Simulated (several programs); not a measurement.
**What each method gives for KOH (P2_1)**

A 6-atom cell of KOH (P2_1) from a materials database, relaxed with r2SCAN in the unnamed code, was computed with several methods. Space group P2_1 (No. 4), monoclinic; conventional cell a = 3.922 Å, b = 3.965 Å, c = 5.591 Å, β = 110.4°, 13.58 Å³ an atom. K is surrounded by 5 O at 2.67–2.87 Å and 4 H at 2.67–2.73 Å; H is surrounded by 1 O at 0.97 Å and 4 K at 2.67–2.73 Å; O is surrounded by 1 H at 0.97 Å and 5 K at 2.67–2.87 Å. The values are computed, spin-unpolarised, and not measurements.

```
CELL_PARAMETERS angstrom
3.92197 0.00000 -0.02366
0.00000 3.96549 0.00000
-1.92010 0.00000 5.25112
ATOMIC_POSITIONS crystal
K 0.14034 0.23864 0.27958
K 0.85966 0.73864 0.72042
H 0.46566 0.10272 0.93191
H 0.53434 0.60272 0.06809
O 0.39323 0.25922 0.78896
O 0.60677 0.75922 0.21104
```

Gaps and times are for a single point on this cell; volume and bulk modulus come from each method's own relaxation or energy curve at fixed shape, which is too stiff where a cell has free coordinates or axes. Times are rough, from shared hosts (Arm Neoverse N1; Arm Neoverse V2), and each method has its own mesh and cell size. A double dagger marks a value from a curve with shape and coordinates held. PM6 (MOPAC), PM7 (MOPAC), GFN1-xTB (tblite) treat a cluster of cells at its zone centre, which samples few k points: where these miss a band edge, the gap comes out too large for that reason alone. Gaps from k meshes are read at a limited set of points (mesh, symmetry points, PBE's band edges), so each method's own least gap may be somewhat smaller. xTB and the PM methods were fitted mostly to molecules, and can miss a solid's gap by electronvolts. Minimal bases can be far off for gaps. Times of the plane-wave rungs are withheld (a dash), since they come from other jobs, hosts and meshes; the meshes of hybrids and Hartree-Fock don't converge their gaps to the digits shown. GLLB-SC's gap includes the derivative discontinuity. d marks a direct gap, i an indirect one (no mark: not told apart), a dash a value that wasn't computed or didn't pass its checks.

| method | kind | gap (eV) | own volume (Å³/atom) | bulk modulus (GPa) | atoms computed | processor time |
| --- | --- | --- | --- | --- | --- | --- |
| PBEsol | semilocal | – | 13.19 | – | 6 | – |
| light PBE (260 eV, its own mesh) | light plane-wave | 3.88 i | – | – | 6 | 1.4 s |
| PM6 (MOPAC) | semi-empirical | 11.23 | – | – | cluster | – |
| PM7 (MOPAC) | semi-empirical | 11.55 | – | – | cluster | – |
| GFN1-xTB (tblite) | tight binding | 2.51 | 12.65‡ | 57‡ | cluster | – |
| PBE | semilocal | 3.96 i | 14.50 | 44‡ | 6 | – |
| PBE/SZV (CP2K) | small basis | 2.08 i | – | – | 6 | – |
| GLLB-SC (GPAW) | model potential | 8.27 | – | – | 6 | – |
| LDA | semilocal | 3.66 i | 12.17 | – | 6 | – |
| r2SCAN | semilocal | 4.56 i | 13.58 | 52‡ | 6 | – |
| PBE/DZVP (CP2K) | small basis | 3.97 i | 14.21‡ | 47‡ | 6 | – |
| PBE0 | hybrid | 6.36 i | – | – | 6 | – |
| HSE06 | hybrid | 5.61 i | – | – | 6 | – |
| DDH-PBE0 | hybrid | 7.88 i | – | – | 6 | – |
| r2SCAN0 | hybrid | 6.72 i | – | – | 6 | – |

Against HSE06 (5.61 eV) the nearest gap at the points sampled is that of PBE0 (+0.75 eV) and the farthest that of PM7 (MOPAC) (+5.94 eV). HSE06 is only a yardstick of convenience: for gaps this wide it usually falls short of measured ones, so a larger value can be the better one.

Volumes against r2SCAN's: PBEsol -2.9 %, PBE +6.7 %, LDA -10.4 %.

Runs without a result: GFN2-xTB (tblite) (single point).
